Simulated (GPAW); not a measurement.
The system is Ti.

```
Ti
1.0
     2.95000    0.00000    0.00000
    -1.47500    2.55477    0.00000
     0.00000    0.00000    4.68000
Ti
2
Direct
  0.66667 0.33333 0.75000
  0.33333 0.66667 0.25000
```

| Quantity | Value |
| --- | --- |
| Program | GPAW 26.7.0 |
| Task | relaxation of cell and atoms |
| Functional | LDA |
| Potentials or basis | the program's PAW data sets (release 1.2.1) made for this functional |
| Cutoff | 600 eV |
| Basis | pw |
| k mesh | 10 × 10 × 6 |
| Occupations | fermi-dirac, width 0.05 eV |
| Spin | no spin polarisation |

At the start: pressure -10.3 GPa; volume 17.64 Å³/atom.

Task: Where does the relaxation end?

Result: Over 24 steps the energy falls by 46.7 meV/atom and the volume is 16.04 Å³/atom (-9.0 %); space group P6_3/mmc (No. 194, to 0.05 Å).

The path:
```tsv
step	energy change (eV)	largest force (eV/Å)	pressure (GPa)	volume (Å³)
1	0.0000	0.0000	-10.28	35.27
2	-0.0320	0.0000	-8.70	34.68
3	-0.0739	0.0000	-5.52	33.62
4	-0.0938	0.0000	-0.89	32.30
5	-0.0723	0.0000	4.63	31.01
6	-0.0740	0.0000	4.39	31.06
7	-0.0772	0.0000	3.92	31.16
8	-0.0814	0.0000	3.26	31.31
9	-0.0857	0.0000	2.45	31.49
10	-0.0896	0.0000	1.53	31.71
11	-0.0924	0.0000	0.55	31.94
12	-0.0939	0.0000	-0.42	32.19
13	-0.0939	0.0000	-0.41	32.18
14	-0.0939	0.0000	-0.40	32.18
15	-0.0939	0.0000	-0.39	32.18
16	-0.0939	0.0000	-0.37	32.17
17	-0.0938	0.0000	-0.34	32.17
18	-0.0938	0.0000	-0.32	32.16
19	-0.0938	0.0000	-0.28	32.15
20	-0.0937	0.0000	-0.24	32.14
21	-0.0937	0.0000	-0.20	32.13
22	-0.0936	0.0000	-0.14	32.12
23	-0.0936	0.0000	-0.08	32.10
24	-0.0935	0.0000	0.00	32.08
```

Final structure:
```
CELL_PARAMETERS angstrom
2.86353 0.00000 0.00000
-1.43177 2.47989 0.00000
0.00000 0.00000 4.51776
ATOMIC_POSITIONS crystal
Ti 0.66667 0.33333 0.75000
Ti 0.33333 0.66667 0.25000
```

Caveat: the real-space grid changes only in steps as the cell moves.

Run time: the LDA cell relaxation behind this (2 atoms in its input) took 9.9 min of wall time on one thread of Arm Neoverse V1. The host was shared with other jobs.
